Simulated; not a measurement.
## Field gradients at the nuclei in LiAlSiH2O5

The cell is a computed structure from the Materials Project (it need not be an observed phase), atoms as given.

Space group Pna2_1 (No. 33); a = 10.1131, b = 8.1826, c = 5.0705 Å.

| site | Wyckoff | site symmetry | x | y | z |
| --- | --- | --- | --- | --- | --- |
| Li | 4a | 1 | 0.3498 | 0.1335 | 0.7539 |
| Al | 4a | 1 | 0.3255 | 0.5489 | 0.7509 |
| Si | 4a | 1 | 0.1333 | 0.8468 | 0.7522 |
| H13 | 4a | 1 | 0.9447 | 0.6974 | 0.0548 |
| H17 | 4a | 1 | 0.8978 | 0.6662 | 0.3450 |
| O21 | 4a | 1 | 0.4731 | 0.6603 | 0.7973 |
| O25 | 4a | 1 | 0.1985 | 0.6780 | 0.8691 |
| O29 | 4a | 1 | 0.3041 | 0.5047 | 0.4113 |
| O33 | 4a | 1 | 0.3273 | 0.3639 | 0.9377 |
| O37 | 4a | 1 | 0.9562 | 0.6226 | 0.2086 |

One atom of each set is listed.

The numbers come from a DFT calculation (PBE, plane waves and PAW, scalar-relativistic, 420 eV cutoff, Γ-centred 2×3×4 k-points, Fermi–Dirac smearing 0.02 eV).

V_zz is the principal component of the electric field gradient with the largest magnitude, η = (V_xx − V_yy)/V_zz and C_Q = eQV_zz/h. ν_Q = 3|C_Q|/[2I(2I − 1)].

Li-6: I = 1, Q = -0.8080 mb; ²⁷Al: I = 5/2, Q = 146.6 mb; ²H: I = 1, Q = 2.858 mb; ¹⁷O: I = 5/2, Q = -25.58 mb. Nuclear quadrupole moments: year-2017 set (Pyykkö).

| site | atoms | first shell | C_Q (MHz) | η | ν_Q (MHz) |
| --- | --- | --- | --- | --- | --- |
| Li | 4 | 4 O at 1.98–2.12 Å; also 3 O at 3.18–3.30 Å | 0.003 | 0.24 | 0.005 |
| Al | 4 | 4 O at 1.76–1.79 Å | -1.06 | 0.35 | 0.158 |
| H13 | 4 | 1 O at 1.00 Å; also 1 O at 1.77 Å | 0.209 | 0.14 | 0.314 |
| H17 | 4 | 1 O at 0.98 Å; also 1 O at 2.34 Å | 0.277 | 0.11 | 0.415 |
| O21 | 4 | 1 Si at 1.64 Å, 1 Al at 1.76 Å; also 1 H at 1.77 Å | -4.10 | 0.38 | 0.615 |
| O25 | 4 | 1 Si at 1.64 Å, 1 Al at 1.77 Å, 1 Li at 2.04 Å; also 1 Li at 3.18 Å | -4.15 | 0.68 | 0.623 |
| O29 | 4 | 1 Si at 1.65 Å, 1 Al at 1.77 Å, 1 Li at 2.04 Å | -3.75 | 0.78 | 0.563 |
| O33 | 4 | 1 Si at 1.65 Å, 1 Al at 1.79 Å, angle 126°; also 2 Li at 2.12–3.26 Å | -3.66 | 0.61 | 0.549 |
| O37 | 4 | 2 H at 0.98–1.00 Å, 1 Li at 1.98 Å; also 1 Al at 3.18 Å | 8.81 | 0.82 | 1.32 |

At H13 and H17 V_zz points along its bond to O (within 2°) in each case. At O21 and O33 V_zz runs parallel to the line that joins its two neighbours (within 11°) in each case.

Si has no stable isotope with a ground-state quadrupole moment in the table, so these sites are left out.

The largest force is 0.3 eV/Å, so the atoms aren't at the calculated equilibrium and relaxing them would move these values. With these PAW files V_zz is typically within 2 to 3 % of all-electron values, but misses above 10 % occur on Li. The lattice is static: at room temperature water may turn and average the couplings of its hydrogen.

Hardware: 1 thread of Arm Neoverse V2 (aarch64; 8 cores open to the job, memory cap 2.5 GiB, no GPU), a shared host with a load of 0.3 a core. Wall time 1.7 min, CPU time 1.7 min, peak memory 0.89 GiB.
